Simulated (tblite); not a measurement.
**GFN2-xTB (tblite) on AgI (Iodargyrite): a test of settings**

Aim: start from a run with usual settings and see what each changed setting does to the results.

Computed with tblite 0.8.0 (GFN2-xTB (tblite), atoms fixed, no spin polarisation, unless a step's input says otherwise).

### Step 1. Starting point

The structure is hexagonal, space group P6_3mc (No. 186). Conventional cell: a = 4.651 Å, b = 4.651 Å, c = 7.600 Å, α = 90.00°, β = 90.00°, γ = 120.00°. Ag (site symmetry 3m) has 4 I at 2.85 Å as nearest neighbours. I (site symmetry 3m) has 4 Ag at 2.85 Å as nearest neighbours.

As a file:

```cif
data_structure
_symmetry_space_group_name_H-M 'P6_3mc'
_symmetry_Int_Tables_number 186
_cell_length_a 4.6507
_cell_length_b 4.6507
_cell_length_c 7.5997
_cell_angle_alpha 90.000
_cell_angle_beta 90.000
_cell_angle_gamma 120.000
_cell_volume 142.35
loop_
_atom_site_label
_atom_site_type_symbol
_atom_site_symmetry_multiplicity
_atom_site_Wyckoff_symbol
_atom_site_fract_x
_atom_site_fract_y
_atom_site_fract_z
_atom_site_occupancy
Ag1 Ag 2 b 0.66667 0.33333 0.62752 1
I1 I 2 b 0.66667 0.33333 0.00248 1
```

### Step 2. The reference run

The input, run.py:

```python
import json
from ase import Atoms
from ase.build import make_supercell
from ase.units import Bohr, GPa, Hartree
from tblite.interface import Calculator

atoms = Atoms(['Ag', 'Ag', 'I', 'I'],
              cell=[[4.650742, 0.0, 0.0], [-2.325371, 4.027661, -0.0], [0.0, -0.0, 7.599716]],
              scaled_positions=[[0.666667, 0.333333, 0.627524], [0.333333, 0.666667, 0.127524], [0.666667, 0.333333, 0.002476], [0.333333, 0.666667, 0.502476]],
              pbc=True)
cluster = make_supercell(atoms, [[3, 0, 0], [0, 3, 0], [0, 0, 2]])
calc = Calculator('GFN2-xTB', cluster.numbers, cluster.positions / Bohr, lattice=cluster.cell[:] / Bohr, periodic=cluster.pbc)
calc.set('temperature', 0.02 / Hartree)
calc.set('max-iter', 150)
res = calc.singlepoint()
levels = res.get('orbital-energies') * Hartree
nv = round(res.get('orbital-occupations').sum() / 2)
cells = len(cluster) // len(atoms)
out = {'energy_per_cell': res.get('energy') * Hartree / cells, 'homo': levels[nv - 1], 'lumo': levels[nv],
       'stress': (-res.get('virial') * Hartree / cluster.get_volume() / GPa).tolist(), 'charges': res.get('charges')[:len(atoms)].tolist(), 'electrons': 2 * nv / cells}
json.dump(out, open('results.json', 'w'))
for key, value in out.items():
    print(key, value)
```

Run with:

```console
python run.py
```

Output:

```text
------------------------------------------------------------
  cycle        total energy    energy error   density error
------------------------------------------------------------
      1     -282.3279775873  -2.8280240E+02   1.6697186E-01
      2     -282.8758941416  -5.4791655E-01   9.9361386E-02
      3     -282.8762732394  -3.7909779E-04   3.7254706E-02
      4     -282.8764927039  -2.1946447E-04   3.5358123E-03
      5     -282.8764248638   6.7840060E-05   1.3698725E-03
      6     -282.8765156840  -9.0820199E-05   4.0497696E-04
      7     -282.8765189833  -3.2992973E-06   3.6445466E-04
      8     -282.8765162457   2.7376075E-06   2.3568167E-04
      9     -282.8765151425   1.1031998E-06   5.6231748E-05
     10     -282.8765151536  -1.1068039E-08   2.8448071E-05
     11     -282.8765151542  -6.3505468E-10   1.3726757E-05
------------------------------------------------------------

 total:                                   7.354 sec
energy_per_cell -427.6367806160472
homo -9.878803937199564
lumo -4.322249173956351
stress [[2.242817370793254, 5.727864990430282e-05, -6.461081400185165e-09], [5.727864990427243e-05, 2.24288088389522, 3.730335929729745e-09], [-6.461081383548657e-09, 3.7303359156997736e-09, 2.417722585083652]]
charges [0.1448603380640081, 0.14486023834631878, -0.14486016326951684, -0.14486030654890042]
electrons 36.0
```

It took 8.3 s on 1 thread of Arm Neoverse N1, shared host; peak memory 0.15 GiB.

Gap 5.56 eV; pressure 2.3 GPa. The 72 atoms of the cluster fold only a few k-points onto the zone centre, so gap and energy may not be converged in the cluster's size.

### Step 3. Change: method = IPEA1-xTB

Edit run.py of step 2 so:

```diff
@@ -11,3 +11,3 @@
 cluster = make_supercell(atoms, [[3, 0, 0], [0, 3, 0], [0, 0, 2]])
-calc = Calculator('GFN2-xTB', cluster.numbers, cluster.positions / Bohr, lattice=cluster.cell[:] / Bohr, periodic=cluster.pbc)
+calc = Calculator('IPEA1-xTB', cluster.numbers, cluster.positions / Bohr, lattice=cluster.cell[:] / Bohr, periodic=cluster.pbc)
 calc.set('temperature', 0.02 / Hartree)
```

Run with:

```console
python run.py
```

Output:

```text
------------------------------------------------------------
  cycle        total energy    energy error   density error
------------------------------------------------------------
      1     -287.6396759412  -2.8737422E+02   8.2093072E-01
      2     -287.7261614954  -8.6485554E-02   5.3527872E-01
      3     -285.7354619392   1.9906996E+00   3.5200229E-01
      4     -289.3879851922  -3.6525233E+00   2.5998507E-02
      5     -289.3940708188  -6.0856266E-03   1.8392925E-02
      6     -289.3989833428  -4.9125240E-03   3.0696415E-04
      7     -289.3989835630  -2.2020686E-07   1.5458838E-04
      8     -289.3989839082  -3.4520741E-07   8.3577661E-06
------------------------------------------------------------

 total:                                   3.593 sec
energy_per_cell -437.4970814548037
homo -11.124058308588483
lumo -8.504512799524711
stress [[1.4675329229312535, 8.696819300758905e-05, -4.019963506570384e-16], [8.69681930076014e-05, 1.4676292278232526, -8.009550719929557e-15], [-3.901928377985711e-16, -7.979818856218339e-15, 1.1581905903195093]]
charges [0.022236788099746052, 0.022236788099814886, -0.022236788099769395, -0.022236788099917706]
electrons 36.0
```

Wall time 4.5 s (1 thread of Arm Neoverse N1, shared host); peak memory 0.15 GiB.

Totals of another method or basis aren't compared here.

### Step 4. Change: temperature = 0.1

Edit run.py of step 3 so:

```diff
@@ -11,4 +11,4 @@
 cluster = make_supercell(atoms, [[3, 0, 0], [0, 3, 0], [0, 0, 2]])
-calc = Calculator('IPEA1-xTB', cluster.numbers, cluster.positions / Bohr, lattice=cluster.cell[:] / Bohr, periodic=cluster.pbc)
-calc.set('temperature', 0.02 / Hartree)
+calc = Calculator('GFN2-xTB', cluster.numbers, cluster.positions / Bohr, lattice=cluster.cell[:] / Bohr, periodic=cluster.pbc)
+calc.set('temperature', 0.1 / Hartree)
 calc.set('max-iter', 150)
```

Run with:

```console
python run.py
```

Output:

```text
------------------------------------------------------------
  cycle        total energy    energy error   density error
------------------------------------------------------------
      1     -282.3279775870  -2.8280240E+02   1.6697186E-01
      2     -282.8758941416  -5.4791655E-01   9.9361386E-02
      3     -282.8762732394  -3.7909780E-04   3.7254706E-02
      4     -282.8764927039  -2.1946447E-04   3.5358123E-03
      5     -282.8764248638   6.7840059E-05   1.3698725E-03
      6     -282.8765156840  -9.0820198E-05   4.0497696E-04
      7     -282.8765189833  -3.2992975E-06   3.6445466E-04
      8     -282.8765162457   2.7376075E-06   2.3568167E-04
      9     -282.8765151425   1.1031999E-06   5.6231748E-05
     10     -282.8765151536  -1.1068096E-08   2.8448071E-05
     11     -282.8765151542  -6.3522521E-10   1.3726757E-05
------------------------------------------------------------

 total:                                   7.381 sec
energy_per_cell -427.6367806160455
homo -9.878803937202385
lumo -4.322249173958183
stress [[2.242817370796455, 5.727864990569335e-05, -6.4610851897733e-09], [5.7278649905686e-05, 2.242880883898427, 3.730329807803974e-09], [-6.461085172766682e-09, 3.7303298163724605e-09, 2.417722585084208]]
charges [0.14486033806407406, 0.14486023834638895, -0.1448601632694466, -0.14486030654885734]
electrons 36.0
```

It took 8.3 s on 1 thread of Arm Neoverse N1, shared host; peak memory 0.15 GiB.

Against the reference run the gap moves by 0.00 eV and the energy by 0.0 meV/atom.

### Step 5. Change: temperature = 0.001

Edit run.py of step 4 so:

```diff
@@ -12,3 +12,3 @@
 calc = Calculator('GFN2-xTB', cluster.numbers, cluster.positions / Bohr, lattice=cluster.cell[:] / Bohr, periodic=cluster.pbc)
-calc.set('temperature', 0.1 / Hartree)
+calc.set('temperature', 0.001 / Hartree)
 calc.set('max-iter', 150)
```

Run with:

```console
python run.py
```

Output:

```text
------------------------------------------------------------
  cycle        total energy    energy error   density error
------------------------------------------------------------
      1     -282.3279775873  -2.8280240E+02   1.6697186E-01
      2     -282.8758941416  -5.4791655E-01   9.9361386E-02
      3     -282.8762732394  -3.7909779E-04   3.7254706E-02
      4     -282.8764927039  -2.1946447E-04   3.5358123E-03
      5     -282.8764248638   6.7840060E-05   1.3698725E-03
      6     -282.8765156840  -9.0820199E-05   4.0497696E-04
      7     -282.8765189833  -3.2992973E-06   3.6445466E-04
      8     -282.8765162457   2.7376075E-06   2.3568167E-04
      9     -282.8765151425   1.1031998E-06   5.6231748E-05
     10     -282.8765151536  -1.1068039E-08   2.8448071E-05
     11     -282.8765151542  -6.3505468E-10   1.3726757E-05
------------------------------------------------------------

 total:                                   7.342 sec
energy_per_cell -427.6367806160472
homo -9.878803937199564
lumo -4.322249173956351
stress [[2.242817370793254, 5.727864990430282e-05, -6.461081400185165e-09], [5.727864990427243e-05, 2.24288088389522, 3.730335929729745e-09], [-6.461081383548657e-09, 3.7303359156997736e-09, 2.417722585083652]]
charges [0.1448603380640081, 0.14486023834631878, -0.14486016326951684, -0.14486030654890042]
electrons 36.0
```

It took 8.3 s on 1 thread of Arm Neoverse N1, shared host; peak memory 0.15 GiB.

Against the reference run the gap moves by 0.00 eV and the energy by 0.0 meV/atom.

### Step 6. Change: accuracy = 1000.0

Edit run.py of step 5 so:

```diff
@@ -12,4 +12,5 @@
 calc = Calculator('GFN2-xTB', cluster.numbers, cluster.positions / Bohr, lattice=cluster.cell[:] / Bohr, periodic=cluster.pbc)
-calc.set('temperature', 0.001 / Hartree)
+calc.set('temperature', 0.02 / Hartree)
 calc.set('max-iter', 150)
+calc.set('accuracy', 1000.0)
 res = calc.singlepoint()
```

Run with:

```console
python run.py
```

Output:

```text
------------------------------------------------------------
  cycle        total energy    energy error   density error
------------------------------------------------------------
      1     -282.3259472289  -2.8280036E+02   1.6657668E-01
      2     -282.8757677180  -5.4982049E-01   9.9159484E-02
      3     -282.8761458607  -3.7814263E-04   3.7268209E-02
      4     -282.8763620579  -2.1619718E-04   3.0968487E-03
------------------------------------------------------------

 total:                                   4.230 sec
energy_per_cell -427.63654917361123
homo -9.883823766616716
lumo -4.319446211762984
stress [[2.254068969460283, 5.866139874126858e-05, -6.4642992597020215e-09], [5.866139874125948e-05, 2.254133904434233, 3.732203977064062e-09], [-6.464299243269558e-09, 3.732203982452249e-09, 2.4296058545456116]]
charges [0.143588493929512, 0.14358837745101605, -0.14358827783019418, -0.1435884347492852]
electrons 36.0
```

Wall time 5.2 s (1 thread of Arm Neoverse N1, shared host); peak memory 0.15 GiB.

Against the reference run the gap moves by +0.01 eV and the energy by +0.1 meV/atom.

### Step 7. Change: cluster = 1x1x1

Edit run.py of step 6 so:

```diff
@@ -10,3 +10,3 @@
               pbc=True)
-cluster = make_supercell(atoms, [[3, 0, 0], [0, 3, 0], [0, 0, 2]])
+cluster = make_supercell(atoms, [[1, 0, 0], [0, 1, 0], [0, 0, 1]])
 calc = Calculator('GFN2-xTB', cluster.numbers, cluster.positions / Bohr, lattice=cluster.cell[:] / Bohr, periodic=cluster.pbc)
@@ -14,3 +14,2 @@
 calc.set('max-iter', 150)
-calc.set('accuracy', 1000.0)
 res = calc.singlepoint()
```

Run with:

```console
python run.py
```

Output:

```text
------------------------------------------------------------
  cycle        total energy    energy error   density error
------------------------------------------------------------
      1     -15.33216685931  -1.5358523E+01   4.5532452E-01
      2     -15.42725633749  -9.5089478E-02   3.1832877E-01
      3     -15.43702025769  -9.7639202E-03   1.6497414E-01
      4     -15.46269680167  -2.5676544E-02   2.0518754E-01
      5     -15.42726765219   3.5429149E-02   4.5927487E-02
      6     -15.42770854947  -4.4089728E-04   2.5521681E-02
      7     -15.42790845078  -1.9990131E-04   1.9415373E-02
      8     -15.42803695585  -1.2850506E-04   4.2326033E-03
      9     -15.42803216009   4.7957547E-06   4.5834184E-04
     10     -15.42803215941   6.8305894E-10   2.3406290E-04
     11     -15.42803217129  -1.1886096E-08   8.4811752E-05
     12     -15.42803217240  -1.1062511E-09   5.0154950E-05
     13     -15.42803217234   5.9145577E-11   1.0625663E-05
------------------------------------------------------------

 total:                                   0.365 sec
energy_per_cell -419.8181390379383
homo -10.598903658113285
lumo -3.386215477670027
stress [[21.26631640903427, 4.0031689078358064e-05, 1.6001161198922976e-06], [4.003168907832741e-05, 21.266362232763857, -9.237817552678732e-07], [1.6001161196252624e-06, -9.237817554888991e-07, 5.584373025992517]]
charges [0.422864023240635, 0.42286660739498577, -0.4228647164974173, -0.4228659141382232]
electrons 36.0
```

Wall time 1.3 s (1 thread of Arm Neoverse N1, shared host); peak memory 0.092 GiB.

Against the reference run the gap moves by +1.66 eV and the energy by +1954.7 meV/atom. One cell at the zone centre alone can't describe the crystal.

### Step 8. Results

| change | ends | gap (eV) | energy (meV/atom) | pressure (GPa) | time |
| --- | --- | --- | --- | --- | --- |
| none | converged | 5.56 | 0 | 2.3 | 8.3 s |
| method = IPEA1-xTB | converged | -2.94 | – | -0.9 | 4.5 s |
| temperature = 0.1 | converged | 0.00 | 0.0 | 0.0 | 8.3 s |
| temperature = 0.001 | converged | 0.00 | 0.0 | 0.0 | 8.3 s |
| accuracy = 1000.0 | converged | +0.01 | +0.1 | 0.0 | 5.2 s |
| cluster = 1x1x1 | converged | +1.66 | +1954.7 | +13.7 | 1.3 s |

The first row holds values, the others changes from it. Keys are the program's: temperature in eV (tblite) or K (CP2K), cutoffs in Ry, CUTOFP in Å. Among the numerical settings, cluster = 1x1x1 moves the energy most (+1954.7 meV/atom). The changed runs test settings; they are no properties of the crystal.
